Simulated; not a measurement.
Does relaxation matter for the field gradients of K3NaS2O8?

Start: a Materials Project structure (computed, not necessarily an observed phase).

Space group P-3m1 (No. 164); a = 5.7654, c = 7.4123 Å, γ = 120.00°.

| site | Wyckoff | site symmetry | x | y | z |
| --- | --- | --- | --- | --- | --- |
| K1 | 2d | 3m. | 0.3333 | 0.6667 | 0.1763 |
| K2 | 1b | -3m. | 0.0000 | 0.0000 | 0.5000 |
| Na | 1a | -3m. | 0.0000 | 0.0000 | 0.0000 |
| S | 2d | 3m. | 0.6667 | 0.3333 | 0.2683 |
| O7 | 6i | .m. | 0.1924 | 0.8076 | 0.8028 |
| O13 | 2d | 3m. | 0.6667 | 0.3333 | 0.4670 |

One atom of each set is listed.

Method: Kohn–Sham DFT, PBE, plane waves and PAW (field gradients read without the response of the frozen cores, which leaves them typically 4 to 6 % off), scalar-relativistic, 420 eV cutoff, Γ-centred 5×5×3 k-points, Fermi–Dirac smearing 0.02 eV.

The largest force at the start is 0.23 eV/Å. Relaxing the ions at fixed cell moves them by 0.024 Å at most (atom 3, K) and 0.013 Å rms. End positions:

K1 (0.3333, 0.6667, 0.1795)
K2 (0.0000, 0.0000, 0.5000)
Na (0.0000, 0.0000, 0.0000)
S (0.6667, 0.3333, 0.2669)
O7 (0.1920, 0.8080, 0.8043)
O13 (0.6667, 0.3333, 0.4661)

```tsv
site	moved (Å)	first shell before	first shell after	V_zz before (10²¹ V/m²)	η before
K1	0.024	10 O at 2.64–3.11 Å	10 O at 2.63–3.12 Å	0.23	0.00
K2	0.000	12 O at 2.95–3.34 Å	12 O at 2.96–3.34 Å	-0.86	0.00
Na	0.000	6 O at 2.41 Å	6 O at 2.40 Å	-0.005	0.00
S	0.010	4 O at 1.47–1.50 Å	4 O at 1.48–1.51 Å	-1.40	0.00
O7	0.012	1 S at 1.50 Å	1 S at 1.51 Å	13.88	0.01
O13	0.006	1 S at 1.47 Å	1 S at 1.48 Å	13.57	0.00
```

Task: How do the gradients change?

Result: 

| site | V_zz after | η after | change of V_zz |
| --- | --- | --- | --- |
| K1 | 0.23 | 0.00 | 0.00 |
| K2 | -0.87 | 0.00 | -0.01 |
| Na | 0.027 | 0.00 | +0.03 |
| S | -1.33 | 0.00 | +0.07 |
| O7 | 14.01 | 0.01 | +0.13 |
| O13 | 13.70 | 0.00 | +0.13 |

The largest change of V_zz is on O7, from 13.88 to 14.01. In per cent, |V_zz| changes by +1 on K, -5 on S, +1 on O (all sites that start above 0.5).

Cost: of two timed runs behind this (inputs of 14 atoms), the shorter needed 6.1 s of wall time and the longer 18 s, on one thread of AMD EPYC 9R14 (Zen 4). Launch command: `dft run input.yaml --threads 1 --pin off --max-ram 3072MiB --backend cpu --events-out ev --progress --plain --runs-dir out`. The hosts were shared, so the times are rough. The program was a development build.
